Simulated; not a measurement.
**What moves the pressure of ThN?**

```
CELL_PARAMETERS angstrom
0.00000 2.57500 2.57500
2.57500 0.00000 2.57500
2.57500 2.57500 0.00000
ATOMIC_POSITIONS crystal
Th 0.50000 0.50000 0.50000
N 0.00000 0.00000 0.00000
```

Atom numbers follow the list: Th1, N2.

The cell is COD entry 1538279, as deposited and not checked against the literature; nothing was relaxed.

All numbers below come from DFT, PBE, all-electron LAPW, scalar-relativistic.

Settings: a Γ-centred 10×10×10 k mesh, Fermi–Dirac smearing of 0.03 eV, basis error target 0.5 meV/atom, no spin polarisation.

Spin–orbit coupling is off unless a change turns it on.

In this reference run the pressure is 2.5 GPa (positive in compression). Each change below is made alone, on the same k mesh, with fractional coordinates held unless an atom is moved; x, y and z are the Cartesian axes.

Task: One change shifts the pressure by +6.1 GPa. Which?
A. atom 1 (Th) moved by (0.2000, 0.0000, 0.0000) Å
B. spin-orbit coupling on
C. functional pbesol
D. volume scaled by 0.97
E. functional lda
F. equal xy, yz and zx engineering shear strains of +4 %

Result: D. The others give: functional lda, -8.1 GPa; spin-orbit coupling on, -0.4 GPa; functional pbesol, -5.3 GPa; atom 1 (Th) moved by (0.2000, 0.0000, 0.0000) Å, +1.9 GPa; equal xy, yz and zx engineering shear strains of +4 %, -0.1 GPa.

Run times: 7 timed runs behind this (inputs of 2 atoms) took 16 s to 3.2 min of wall time each (median 25 s), on one thread (processor not recorded). The program was a development build.
